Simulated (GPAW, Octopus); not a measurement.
This is a calculation of MnAu for GPAW 26.7.0 (ASE script). The cell comes from a database or a generator and needn't be the stable form of this composition.

The input run.py:

```python
from ase import Atoms
from ase.dft.bandgap import bandgap
from ase.io import write
from ase.units import Bohr, GPa
from gpaw import GPAW, PW, setup_paths
from gpaw.elf import elf_from_dft_calculation

setup_paths.insert(0, '.')

atoms = Atoms(['Au', 'Mn'],
              cell=[[3.20775807, 0.0, 0.0],
                    [0.0, 3.20775807, 0.0],
                    [0.0, 0.0, 3.20775807]],
              scaled_positions=[[0.0, 0.0, 0.0],
                                [0.5, 0.5, 0.5]],
              pbc=True)
atoms.set_initial_magnetic_moments([0.0, 4.0])

calc = GPAW(mode=PW(600),
            xc='PBEsol',
            kpts={'size': (8, 8, 8), 'gamma': True},
            occupations={'name': 'fermi-dirac', 'width': 0.05},
            nbands=26,
            convergence={'density': 1e-05, 'energy': 1e-05},
            maxiter=150,
            txt='gpaw.txt')
atoms.calc = calc
energy = atoms.get_potential_energy()
forces = atoms.get_forces()
stress = atoms.get_stress()
calc.write('gs.gpw')
write('result.traj', atoms)
print(f'Energy: {energy:.6f} eV')
print('Forces (eV/A):')
print(forces.round(4))
print('Stress (GPa):', (stress / GPa).round(3))
print('Moments:', calc.get_magnetic_moments().round(3))
print('Fermi level:', round(calc.get_fermi_level(), 4), 'eV')
print(f'Gap: {bandgap(calc)[0]:.4f} eV, direct: {bandgap(calc, direct=True)[0]:.4f} eV')

# fields on the real-space grid
write('density.cube', atoms, data=calc.get_pseudo_density() * Bohr**3)
write('potential.cube', atoms, data=calc.get_electrostatic_potential())
write('spin.cube', atoms, data=(calc.get_pseudo_density(spin=0) - calc.get_pseudo_density(spin=1)) * Bohr**3)
write('elf.cube', atoms, data=elf_from_dft_calculation(calc).data)
```

Potentials or basis: PAW data sets generated in the run's folder for this functional, pw.

Run with:

```sh
$ gpaw-setup -f PBEsol Au Mn
$ OMP_NUM_THREADS=1 python run.py
```

Task: Translate it to Octopus 16.4. Potentials or basis there: pseudodojo_pbesol (PseudoDojo 0.4, PBEsol).

Result: As run (cutoffs and basis follow the program's own potentials, and thresholds, step limits or extra output files can differ):

Contents of inp:

```
CalculationMode = gs
UnitsOutput = eV_Angstrom
PeriodicDimensions = 3
ExperimentalFeatures = yes
PseudopotentialSet = pseudodojo_pbesol
%LatticeParameters
 1*angstrom | 1*angstrom | 1*angstrom
%
%LatticeVectors
 3.20775807 | 0 | 0
 0 | 3.20775807 | 0
 0 | 0 | 3.20775807
%
%ReducedCoordinates
 "Au" | 0 | 0 | 0
 "Mn" | 0.5 | 0.5 | 0.5
%
%Spacing
 0.11061235*angstrom | 0.11061235*angstrom | 0.11061235*angstrom
%
DerivativesOrder = 8
%KPointsGrid
 8 | 8 | 8
%
KPointsUseSymmetries = yes
XCFunctional = gga_x_pbe_sol + gga_c_pbe_sol
SpinComponents = polarized
KPointsUseTimeReversal = no
GuessMagnetDensity = user_defined
%AtomsMagnetDirection
 0.0
 4.0
%
SmearingFunction = fermi_dirac
Smearing = 0.05*eV
ExtraStates = 13
Eigensolver = chebyshev_filter
ConvRelDens = 3e-7
MaximumIter = 120
```

Potentials or basis: pseudodojo_pbesol (PseudoDojo 0.4, PBEsol).

Run with:

```sh
$ OMP_NUM_THREADS=1 octopus > out.log
```

Both were run:

|  | GPAW | Octopus |
| --- | --- | --- |
| Net moment | 4.03 μB per cell | 4.10 μB per cell |

The potentials hold 26 and 34 valence electrons a cell.

The magnetic state is the one that the start led to; the real crystal's order can differ.

Wall time with 2 atoms in the input: PBEsol single point in GPAW, 51 s on one thread of Arm Neoverse V1. Time covers all that its run computed. The hosts were shared with other jobs, which can slow a run.
